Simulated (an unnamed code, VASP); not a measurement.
## Cross-check of InAs between VASP and the unnamed code

One calculation is typed for both programs; each brings its own data sets. How far apart do they land? The structure shown is the end of the unnamed-code relaxation below.

Calculated with the unnamed code; plane waves, with VASP 6.6.1 beside it; r2SCAN.

### 1. The structure

Symmetry: Imm2, No. 44, orthorhombic system. The conventional cell has a = 4.190 Å, b = 4.322 Å, c = 6.204 Å, α = 90.00°, β = 90.00°, γ = 90.00°. As has 4 In at 2.63 to 2.64 Å nearest. In has 4 As at 2.63 to 2.64 Å nearest. Farther neighbours are not listed.

### 2. The unnamed code: relaxation, r2SCAN

The unnamed code runs on its PAW soft_1 files.

This run makes the geometry at which the two programs are then compared.

input.yaml reads:

```yaml
crystal:
  lattice:
    - [-0.0466166827, 3.0091979523, 3.0860756469]
    - [3.0091979523, -0.0466166827, 3.0860756469]
    - [2.9625812697, 2.9625812697, 0.0]
  atoms:
    - { symbol: As, position: [0.7483031997, 0.7483031997, 0.7516856945] }
    - { symbol: In, position: [0.0016968003, 0.0016968003, -0.0016856945] }
  conventional_axes: [[0, 0, 1], [1, -1, 0], [1, 1, -1]]
kpoints:
  mp_grid: { grid: [12, 12, 12], shift: [0.5, 0.5, 0.5] }
hamiltonian:
  xc: r2scan
  pseudopotentials: { kind: paw, paw: { folder: soft_1 } }
scf:
  occupations: { method: gaussian, width: 0.01 }
output:
  forces: true
  stress: true
  eigenvalues: true
relax:
  adjacent_minimum: "off"
  f_tol: 0.001
  max_steps: 60
  cell: { stress_tol: 0.01, fix: [a, angles] }
```

Started as:

```sh
> dft run input.yaml --threads 4 --pin off --max-ram 10240MiB --backend cpu --events-out ev --progress --plain --runs-dir out
```

Numbers of over 12 decimals in the logs are rounded to 6 here.

What it wrote:

```text
Engine: dft, x86_64-unknown-linux-gnu
Pseudopotentials: kind: paw
Pseudopotential: As, paw, valence charge 15, recommended cutoff 500 eV (meta_gga), soft_1/As.paw
Pseudopotential: In, paw, valence charge 13, recommended cutoff 500 eV (meta_gga), soft_1/In.paw
Functional definition: r2SCAN
  parameter k0 = 0.174
  parameter k1 = 0.065
  parameter a1 = 4.9479
  exchange = r2scan_x(k0 = k0, k1 = k1, a1 = a1)
  correlation = r2scan_c
Crystal: 2 atoms, lattice volume = 55.877 Å³
Basis set: ecut = 500 eV, 1415 PW (Γ), exchange–correlation on 128×128×128 points (64 copies of the dense FFT grid, shifted against one another)
Bands: 18, of which v1, the nominal top of the filled ones, is band 14 counted from 1 (13 counted from 0)
Symmetry: 2 space group operations
Space group: Cm (ITA 8), of the structure as read, at distance tolerance 3.8e-5 Å
k-points: 468 of 1728 (time reversal used)
Non-local potential: As, projectors of the file, l = 0: 2, l = 1: 2, l = 2: 3, l = 3: 1
Non-local potential: In, projectors of the file, l = 0: 2, l = 1: 2, l = 2: 2, l = 3: 1
PAW form: soft (Blöchl's): semilocal exchange-correlation on the pseudo side does not see the compensation charge
PAW frozen core: As, regenerated for the run's functional (the file was generated under x = pbe(κ = 0.804, μ = 0.219515), c = pbe(β = 0.066725))
PAW frozen core: In, regenerated for the run's functional (the file was generated under x = pbe(κ = 0.804, μ = 0.219515), c = pbe(β = 0.066725))
PAW one-centre angular grid: As, 590 points (default); XC on 160 Gauss nodes
PAW one-centre angular grid: In, 590 points (default); XC on 160 Gauss nodes
Initial density: superposition of atomic densities (chi_scale 0.1, normalization cell, long waves kept (reshape's long-wave potential 0.00 eV rms))
Initial wavefunctions: pseudopotential atomic-orbital guess
Functional: x = r2scan, c = r2scan; τ floored in thin density (d = 2e-4 eV/Å³)
iter 1 solved again at ethr=1.67e-3 eV; its pass at ethr=3.10e-3 eV (dr2=4.68e-1 eV) is discarded
SCF iter   1: F=—  HF=-10477.225924 eV  |F-HF|=—  |Δ(HF+E_count)|=         —  Δρ=3.23e-2  dr2=4.72e-1  dr2_τ=1.15e-2  ethr=1.67e-3  ⟨swp⟩=1.0  Hψ=54734  notcnv=0
preconditioner: auto → none  [insulator: Δε(μ)=0.635 eV  Ē_g=15.529 eV  σ=0.010 eV  W_gap=1.00  n_scr=14 (ndim 8)  ℏωp=21.1 eV  f_vac=0.010  D(μ)=0.00/eV (n_scr^D=0)  ε∞_Penn≈2.8]
SCF iter   2: F=—  HF=-10477.229432 eV  |F-HF|=—  |Δ(HF+E_count)|=   3.51e-3  Δρ=1.51e-2  dr2=8.56e-2  dr2_τ=1.09e-3  ethr=1.67e-3  ⟨swp⟩=2.0  Hψ=11235  notcnv=0
SCF iter   3: F=—  HF=-10477.238693 eV  |F-HF|=—  |Δ(HF+E_count)|=   9.26e-3  Δρ=2.60e-3  dr2=6.18e-3  dr2_τ=1.68e-4  ethr=3.06e-4  ⟨swp⟩=2.2  Hψ=17115  notcnv=0
SCF iter   4: F=—  HF=-10477.235887 eV  |F-HF|=—  |Δ(HF+E_count)|=   2.81e-3  Δρ=7.71e-4  dr2=2.05e-4  dr2_τ=6.34e-6  ethr=2.21e-5  ⟨swp⟩=3.0  Hψ=18685  notcnv=0
SCF iter   5: F=—  HF=-10477.235909 eV  |F-HF|=—  |Δ(HF+E_count)|=   2.23e-5  Δρ=2.34e-4  dr2=1.02e-5  dr2_τ=4.18e-7  ethr=7.33e-7  ⟨swp⟩=2.0  Hψ=14512  notcnv=0
SCF iter   6: F=—  HF=-10477.235914 eV  |F-HF|=—  |Δ(HF+E_count)|=   5.35e-6  Δρ=6.68e-5  dr2=1.02e-6  dr2_τ=3.27e-8  ethr=3.66e-8  ⟨swp⟩=3.0  Hψ=15032  notcnv=0
SCF iter   7: F=-10477.235915 eV  HF=-10477.235915 eV  |F-HF|=3.47e-9  |Δ(HF+E_count)|=   4.64e-7  Δρ=3.46e-6  dr2=8.72e-9  dr2_τ=2.32e-10  ethr=3.57e-10  ⟨swp⟩=3.0  Hψ=36091  notcnv=0
SCF 1 converged in 7 iterations: F = -10477.235915 eV  dr2 = 8.72e-9
  greatest PAW one-centre occupation: 0.999 electrons in one spin orbital (limit 2), on the As atom at site 0 (counted from 0), in its partial waves of l = 2
relax step   1: F+E_penalty+E_count = -10477.23591457 eV  Δ(F+E_penalty+E_count) = +0.000e0 eV  max|allowed force component| = 8.525e-2 eV/Å  Δτ_max = 0.0000 Å  P = +1.185 GPa  Ω = 55.877 Å³  fix = [a, alpha, beta, gamma]  reactions: a +3.010 GPa; beta +0.004 GPa/rad  (7 SCF iters, dr2 threshold 1.00e-7 eV, accepted)
[...]
relax step   2: F+E_penalty+E_count = -10477.23663251 eV  Δ(F+E_penalty+E_count) = -7.179e-4 eV  max|allowed force component| = 4.037e-2 eV/Å  Δτ_max = 0.0085 Å  P = +0.703 GPa  Ω = 56.281 Å³  energy of the carried Pulay correction = -2.749e-5 eV  fix = [a, alpha, beta, gamma]  reactions: a +2.302 GPa; beta +0.003 GPa/rad  (5 SCF iters, dr2 threshold 2.00e-7 eV, accepted)
[...]
relax step   3: F+E_penalty+E_count = -10477.23680329 eV  Δ(F+E_penalty+E_count) = -1.708e-4 eV  max|allowed force component| = 4.633e-4 eV/Å  Δτ_max = 0.0033 Å  P = +0.826 GPa  Ω = 56.176 Å³  energy of the carried Pulay correction = -2.037e-5 eV  fix = [a, alpha, beta, gamma]  reactions: a +2.483 GPa; beta +0.003 GPa/rad  (4 SCF iters, dr2 threshold 1.02e-7 eV, accepted)
[...]
relax step   4: F+E_penalty+E_count = -10477.23682416 eV  Δ(F+E_penalty+E_count) = -2.086e-5 eV  max|allowed force component| = 4.478e-4 eV/Å  Δτ_max = 0.0000 Å  P = +0.827 GPa  Ω = 56.176 Å³  fix = [a, alpha, beta, gamma]  reactions: a +2.483 GPa; beta +0.003 GPa/rad  stress off target by 8.51e-3 GPa on what of the cell is left free  SCF on the basis re-selected at this cell (its energy is not comparable with the rows above)  (6 SCF iters)
basis re-selected at this cell: Δ(F+E_penalty+E_count) = -2.086e-5 eV, ΔP = +0.000 GPa vs the last step (what re-selecting the basis moved, of the pressure what is left beyond the Pulay correction that the steps carried, after the strain that the cell walked since its last selection, with what the two solves' SCF thresholds leave and, on support functions, any second-order correction that the steps lacked; it is no m [...]
SCF converged after 6 iterations
Free energy (F): -10477.236824 eV
Harris-Foulkes:  -10477.236824 eV  (|F-HF|=3.64e-12)
Internal energy: -10477.236824 eV  (E = F + TS)
E sigma→0 (E₀):  -10477.236824 eV
Fermi energy:    7.545546 eV
--- Per-component energies (eV) ---
  E_band       = -340.400648
  E_kinetic    = 316.223242
  E_local      = -3500.243053  (includes V_loc(G=0)·N_el)
  E_nonlocal   = -65.669312
  E_hartree    = 1741.630756
  E_xc         = -197.527582
  E_vxc        = -172.738159  (∫ρ·V_xc dr)
  E_paw        = -6260.929121  (= ΣΔE_a)
  E_vpaw       = -411.875568  (= ΣTr[D̂ρ^β])
  E_aug_tail   = -0.000049  (compensation charges beyond the density's cutoff)
  E_vtau       = 10.640733  (kinetic-family band-sum trace: ∫τ·v_τ [+ j·A + Jᵃ·Aᵃ] dr)
  E_ewald      = -2510.229861
  E_core_change = -0.491845  (= ΣΔE_core)
  E_smearing   = -0.000000  (= −TS)
  E_closure    = -0.000000  (closes the sum)
  Σ components = -10477.236824   (vs F -10477.236824, Δ=0.00e0)
--- Forces (eV/Å), atoms counted from 1 ---
  atom   1  As     0.00000026     0.00000026     0.00044790
  atom   2  In    -0.00000026    -0.00000026    -0.00044780
  max |Σ_I F_I| component: 9.91e-8 eV/Å
--- Stress (GPa, compression-positive) ---
        1.237135       1.245650      -0.002323
        1.245650       1.237135      -0.002323
       -0.002323      -0.002323       0.005620
  P = ⅓ Tr σ = 0.8266 GPa (8.266 kbar)
--- Band table (eV; the first three rows and the last of 468) ---
  k-point 0: bands = [... 10 lower, -4.9348, 6.7320, 7.1492, 7.2050, 7.8587, 11.3681, 11.5865, 11.6703]
  k-point 1: bands = [... 10 lower, -4.8306, 5.8792, 6.8868, 7.1098, 8.4784, 11.4551, 11.4679, 12.0706]
  k-point 2: bands = [... 10 lower, -4.5866, 4.6333, 6.6136, 6.9243, 8.8172, 11.6452, 11.7841, 12.5821]
  k-point 467: bands = [... 10 lower, -3.3788, 1.5276, 5.6966, 6.0852, 8.8825, 12.0162, 12.3721, 14.6807]
--- Relaxed structure (3 steps of the walk, 3 accepted, 1 SCFs on fresh bases) ---
  F+E_penalty+E_count = -10477.23682416 eV   max|allowed force component| = 4.478e-4 eV/Å   (the final SCF, on the basis selected at the relaxed cell)
  cell:  # Å, volume = 56.1759 Å³
    - [-0.046913, 3.009494, 3.101977]
    - [3.009494, -0.046913, 3.101977]
    - [2.9625812697, 2.9625812697, -2.4732740431032183e-13]
  atoms:
    - { symbol: As, position: [0.747453, 0.747453, 0.752537] }
    - { symbol: In, position: [0.00254725, 0.00254725, -0.00253731] }
```

Wall time 35 s (4 threads of AMD EPYC 9B45 (Zen 5), shared host); peak memory 1.1 GiB.

In the SCF lines HF is the Harris–Foulkes energy and dr2 the Hartree energy of the density residual, in eV; the loop may stop once dr2 is under the threshold and the program's other checks hold. Hψ counts applications of the Hamiltonian.

[end of part 1 of 3]

[Lines on the potential files, build, host, timing and source positions are cut from VASP's logs without a mark.]

[Logs are printed without paths, hosts, clocks, repeated set-up lines and the standing remarks that a program may print on its own settings, such as how far it seeks lower states.]

[Hosts, paths, dates, database ids (printed as entryN), source tags and the programs' standing remarks are cut or masked in the printed files.]

[VASP runs that did not converge can be left out without a line of their own.]
